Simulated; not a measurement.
The system is SrCd.

```
CELL_PARAMETERS angstrom
4.00300 0.00000 0.00000
0.00000 4.00300 0.00000
0.00000 0.00000 4.00300
ATOMIC_POSITIONS crystal
Cd 0.00000 0.00000 0.00000
Sr 0.50000 0.50000 0.50000
```

```yaml
Program: an electronic-structure code
Task: relaxation of cell and atoms
Functional: r2SCAN
Potentials_or_basis: built-in PAW
Cutoff: "500 eV (not typed: the program's choice for these potentials)"
k_mesh: 7 × 7 × 7
Occupations: fermi-dirac, width 0.05 eV
Spin: no spin polarisation
```

At the start: volume 32.07 Å³/atom.

Q: Where does the relaxation end?

A: It ends after 4 steps and the volume is 33.24 Å³/atom (+3.6 %); space group Pm-3m (No. 221, to 0.05 Å).

The path:
```tsv
step	energy change (eV)	largest force (eV/Å)	volume (Å³)
1	0.0000	0.0000	64.14
2	-0.0067	0.0000	65.87
3	-0.0071	0.0000	66.47
4	-0.0077	0.0000	66.47
```

Final structure:
```yaml
crystal:
  lattice:
    - [4.05088, 0.00000, 0.00000]
    - [0.00000, 4.05088, 0.00000]
    - [0.00000, 0.00000, 4.05088]
  atoms:
    - { symbol: Cd, position: [0.00000, 0.00000, 0.00000] }
    - { symbol: Sr, position: [0.50000, 0.50000, 0.50000] }
```

Caveat: the plane-wave basis is chosen anew once the cell has moved, so the energies of steps on either side of that aren't comparable; the PAW data sets come from PBE, with cores solved anew for the run's functional, which leaves a small shift of forces and pressure.

Cost: the r2SCAN cell relaxation behind this (2 atoms in its input) took 8 s of wall time on 2 threads of Arm Neoverse V2, with a peak memory of 0.44 GiB. Command: `dft run input.yaml --threads 2 --pin off --max-ram 5632MiB --backend cpu --events-out ev --progress --plain --runs-dir out`. The host was shared, so the time is rough. The program was a development build.
